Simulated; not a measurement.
# Convergence of CoSn2 with the k-point mesh

Method: DFT PBE, scalar-relativistic, plane waves, PAW.

```cif
data_structure
_symmetry_space_group_name_H-M 'P 1'
_symmetry_Int_Tables_number 1
_cell_length_a 5.2601
_cell_length_b 5.2087
_cell_length_c 5.2793
_cell_angle_alpha 105.622
_cell_angle_beta 105.871
_cell_angle_gamma 117.336
_cell_volume 109.60
loop_
_atom_site_label
_atom_site_type_symbol
_atom_site_fract_x
_atom_site_fract_y
_atom_site_fract_z
_atom_site_occupancy
Co1 Co 0.24831 0.25155 0.00900 1
Co2 Co 0.75115 0.75292 0.98958 1
Sn1 Sn 0.65680 0.15356 0.80466 1
Sn2 Sn 0.15785 0.34069 0.49997 1
Sn3 Sn 0.32235 0.82891 0.18393 1
Sn4 Sn 0.85047 0.65691 0.50313 1
```

| Item | Value |
| --- | --- |
| plane-wave cutoff | 420 eV |
| occupation rule | Gaussian smearing, 0.1 eV |
| spin treatment | unpolarised |

The atoms stay fixed while the k-point mesh is varied. ΔE is the energy extrapolated to zero smearing, less that of the reference run (8×8×6). The cell was strained and its atoms displaced at random, so that forces don't vanish. The meshes are Γ-centred. Pressure is positive in compression.

Times are rough; the reference took 61 s on 1 thread of Intel(R) Xeon(R) 6975P-C (Granite Rapids), on a shared host, peak memory 0.98 GiB.

Q: Tried: 1×1×1, 2×2×2, 4×4×4, 6×6×4, 8×8×6. From which k-point mesh on does the energy per atom stay within 100, 10 and 1 meV of the reference?

A: 2×2×2 for 100 meV, 4×4×4 for 10 meV, 6×6×4 for 1 meV. The reference itself isn't shown to be converged. At 4×4×4, where the energy is within 10 meV, force components still miss by up to 0.058 eV/Å, where the largest force is 1.325 eV/Å.

```csv
mesh,ΔE (meV/atom),P (GPa),largest change of a force component (eV/Å),irreducible points,wall time (s)
1×1×1,1035,9.86,0.765,1,1.2
2×2×2,-13.7,1.42,0.406,8,2.2
4×4×4,2.57,2.68,0.058,36,11
6×6×4,-0.80,2.56,0.028,76,21
8×8×6,0.00,2.50,0.000,196,61
```

7 further runs of this set didn't finish or converge.